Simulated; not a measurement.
Calculated with an electronic-structure code: Ba₂CaMoO₆, relaxation

The input file (plane waves):

```yaml
crystal:
  lattice:
    - [0.0, 4.219127, 4.219127]
    - [4.219127, 0.0, 4.219127]
    - [4.219127, 4.219127, 0.0]
  atoms:
    - { symbol: Ba, position: [0.25, 0.25, 0.25] }
    - { symbol: Ba, position: [0.75, 0.75, 0.75] }
    - { symbol: Ca, position: [0.0, 0.0, 0.0] }
    - { symbol: Mo, position: [0.5, 0.5, 0.5] }
    - { symbol: O, position: [0.72814, 0.27186, 0.27186] }
    - { symbol: O, position: [0.27186, 0.72814, 0.27186] }
    - { symbol: O, position: [0.27186, 0.72814, 0.72814] }
    - { symbol: O, position: [0.72814, 0.27186, 0.72814] }
    - { symbol: O, position: [0.27186, 0.27186, 0.72814] }
    - { symbol: O, position: [0.72814, 0.72814, 0.27186] }
  symmetry: { tolerance: 0.0003 }
kpoints:
  mp_grid: { grid: [5, 5, 5], shift: [0, 0, 0] }
magnetization:
  spin_polarized: false
scf:
  occupations: { method: fermi_dirac }
  lower_state_search: "off"
hamiltonian:
  pseudopotentials: { kind: paw }
  xc: pbe
basis:
  ecutwfc: 420
  fft_grid_basis: typed
relax:
  max_steps: 60
  cell: { p_target: 5.0 }
  f_tol: 0.03
output:
  forces: true
  stress: true
  eigenvalues: true
  bader: true
  populations: true
  elf: true
  write_potential: true
  volumetric_format: npy
  dos:
    e_range: [-12, 8]
    de: 0.05
    projected: { site_lists: { Ba: [Ba], Ca: [Ca], Mo: [Mo], O: [O] } }
checkpoint:
  read: saved_state
```

Run with:

```bash
dft run input.yaml --threads 2 --pin off --max-ram 3584MiB --backend cpu --events-out ev --progress --plain --runs-dir out
```

Origin of the cell: a database entry, scaled a little.

The smearing width isn't typed, so it takes its default of 0.1 eV.

The saved state is a converged single point of the same cell.

Excerpt of the output:

```
SCF iter   1: F=—  HF=-22088.664323 eV  Δρ=4.26e-4  dr2=1.91e-4
SCF iter   2: F=—  HF=-22088.664930 eV  Δρ=2.25e-4  dr2=5.66e-5
SCF iter   3: F=—  HF=-22088.665237 eV  Δρ=4.72e-5  dr2=4.52e-6
SCF iter   4: F=—  HF=-22088.665242 eV  Δρ=1.57e-5  dr2=4.34e-7
SCF iter   5: F=-22088.665243 eV  HF=-22088.665243 eV  Δρ=1.99e-6  dr2=8.74e-9
SCF iter   6: F=-22088.665243 eV  HF=-22088.665243 eV  Δρ=5.01e-7  dr2=1.85e-10
relax step   1: F+E_penalty+E_count = -22088.665243 eV  Δ(F+E_penalty+E_count) = +0.000e0 eV  max|allowed force component| = 2.518e-1 eV/Å  Δτ_max = 0.0000 Å  P = +0.975 GPa  Ω = 150.210 Å³ […]
relax step   2: F+E_penalty+E_count = -22088.453647 eV  Δ(F+E_penalty+E_count) = +2.116e-1 eV  max|allowed force component| = 2.295e-1 eV/Å  Δτ_max = 0.0315 Å  P = +8.216 GPa  Ω = 141.330 Å³ […]
relax step   3: F+E_penalty+E_count = -22088.605928 eV  Δ(F+E_penalty+E_count) = -1.523e-1 eV  max|allowed force component| = 1.177e-2 eV/Å  Δτ_max = 0.0142 Å  P = +4.791 GPa  Ω = 145.184 Å³ […]
relax step   4: F+E_penalty+E_count = -22088.599545 eV  Δ(F+E_penalty+E_count) = +6.383e-3 eV  max|allowed force component| = 7.751e-5 eV/Å  Δτ_max = 0.0008 Å  P = +4.988 GPa  Ω = 144.951 Å³ […]
relax step   5: F+E_penalty+E_count = -22088.586482 eV  Δ(F+E_penalty+E_count) = +1.306e-2 eV  max|allowed force component| = 1.594e-4 eV/Å  Δτ_max = 0.0000 Å  P = +4.818 GPa  Ω = 144.951 Å³  stress off target by 1.82e-1 GPa […]
relax step   6: F+E_penalty+E_count = -22088.581269 eV  Δ(F+E_penalty+E_count) = +5.213e-3 eV  max|allowed force component| = 3.192e-3 eV/Å  Δτ_max = 0.0005 Å  P = +4.989 GPa  Ω = 144.762 Å³ […]
relax step   7: F+E_penalty+E_count = -22088.580317 eV  Δ(F+E_penalty+E_count) = +9.521e-4 eV  max|allowed force component| = 3.173e-3 eV/Å  Δτ_max = 0.0000 Å  P = +4.985 GPa  Ω = 144.762 Å³  stress off target by 1.52e-2 GPa […]
SCF 7 converged in 8 iterations: F = -22088.580317 eV  dr2 = 1.68e-15
basis re-selected at this cell: Δ(F+E_penalty+E_count) = +9.521e-4 eV, ΔP = -0.004 GPa vs the last step (what re-selecting the basis moved, of the pressure what is left beyond the Pulay corre […]
SCF converged after 8 iterations
Free energy (F): -22088.580317 eV
Harris-Foulkes:  -22088.580317 eV  (|F-HF|=0.00e0)
Internal energy: -22088.580303 eV  (E = F + TS)
E sigma→0 (E₀):  -22088.580310 eV
Entropy (-TS):   -0.000014 eV (-0.001 meV/atom)
Fermi energy:    10.506958 eV
--- Per-component energies (eV) ---
  E_band       = -264.296700
  E_kinetic    = 2114.667954
  E_local      = -4605.435567  (includes V_loc(G=0)·N_el)
  E_nonlocal   = 602.527059
  E_hartree    = 1680.113544
  E_xc         = -1106.787520
  E_vxc        = -1245.817210  (∫ρ·V_xc dr)
  E_paw        = -15456.867341  (= ΣΔE_a)
  E_vpaw       = -490.480596  (= ΣTr[D̂ρ^β])
  E_aug_tail   = 0.014572  (compensation charges beyond the density's cutoff)
  E_ewald      = -5316.813004
  E_smearing   = -0.000014  (= −TS)
  Σ components = -22088.580317   (vs F -22088.580317, Δ=0.00e0)
--- Forces (eV/Å), atoms counted from 1 ---
  atom   1  Ba    -0.000000    -0.000000    -0.000000
  atom   2  Ba     0.000000     0.000000     0.000000
  atom   3  Ca    -0.000000    -0.000000    -0.000000
  atom   4  Mo     0.000000    -0.000000    -0.000000
  atom   5  O      0.003173    -0.000000    -0.000000
  atom   6  O     -0.000000     0.003173    -0.000000
  atom   7  O     -0.003173     0.000000    -0.000000
  atom   8  O      0.000000    -0.003173     0.000000
  atom   9  O     -0.000000    -0.000000     0.003173
  atom  10  O      0.000000     0.000000    -0.003173
  max |Σ_I F_I| component: 9.97e-18 eV/Å
--- Stress (GPa, compression-positive) ---
        4.984845       0.000000      -0.000000
        0.000000       4.984845       0.000000
       -0.000000       0.000000       4.984845
  P = ⅓ Tr σ = 4.9848 GPa (49.848 kbar)
--- Relaxed structure (5 steps of the walk, 5 accepted, 2 SCFs on fresh bases) ---
  F+E_penalty+E_count = -22088.580317 eV   max|allowed force component| = 3.173e-3 eV/Å   (the final SCF, on the basis selected at the relaxed cell)
  cell:  # Å, volume = 144.7617 Å³
    - [0.0, 4.167490, 4.167490]
    - [4.167490, 0.0, 4.167490]
    - [4.167490, 4.167490, 0.0]
  atoms:
    - { symbol: Ba, position: [0.25, 0.25, 0.25] }
    - { symbol: Ba, position: [0.750000, 0.750000, 0.750000] }
    - { symbol: Ca, position: [-8.274e-19, 5.049e-19, 0.0] }
    - { symbol: Mo, position: [0.5, 0.5, 0.5] }
    - { symbol: O, position: [0.730346, 0.269654, 0.269654] }
    - { symbol: O, position: [0.269654, 0.730346, 0.269654] }
    - { symbol: O, position: [0.269654, 0.730346, 0.730346] }
    - { symbol: O, position: [0.730346, 0.269654, 0.730346] }
    - { symbol: O, position: [0.269654, 0.269654, 0.730346] }
    - { symbol: O, position: [0.730346, 0.730346, 0.269654] }
--- Löwdin populations: 10 sites ---
  site symbol       q [e]
     0     Ba      8.2115
     1     Ba      8.2115
     2     Ca      8.3425
     3     Mo     12.4888
     4      O      6.9581
     5      O      6.9581
     6      O      6.9581
     7      O      6.9581
     8      O      6.9581
     9      O      6.9581
  spilling = 0.012466 (of n_electrons = 80.000000)
--- Bader charges: 10 sites ---
  site symbol  charge [e]  shift [e]
     0     Ba      1.5602     0.0000
     1     Ba      1.5602     0.0000
     2     Ca      1.5149     0.0012
     3     Mo      2.7459     0.0062
     4      O     -1.2302     0.0008
     5      O     -1.2302     0.0008
     6      O     -1.2302     0.0008
     7      O     -1.2302     0.0008
     8      O     -1.2302     0.0008
     9      O     -1.2302     0.0008
  estimated error of the sums over rays = 2.3e-4 e
```

The starting structure.

Space group Fm-3m (No. 225); the run's cell has a = 5.967 Å, b = 5.967 Å, c = 5.967 Å, α = 60.00°, β = 60.00°, γ = 60.00°. Shortest distances: Mo–O 1.93 Å, Ca–O 2.29 Å, O–O 2.72 Å, Ba–O 2.99 Å.

After:

Space group Fm-3m (No. 225); the run's cell has a = 5.894 Å, b = 5.894 Å, c = 5.894 Å, α = 60.00°, β = 60.00°, γ = 60.00°. Shortest distances: Mo–O 1.92 Å, Ca–O 2.25 Å, O–O 2.72 Å, Ba–O 2.95 Å.

- Enthalpy lowered by: 8.5 meV/atom
- Volume change: -3.63 %
- Final pressure: 4.98 GPa
- Relaxation steps listed: 7

Caveats: the relaxation held the start's symmetry, so the end may be a saddle point.

Time: 57 s on 2 threads of Arm Neoverse V1, with other jobs on the host, peak memory 0.5 GiB, from a saved density.
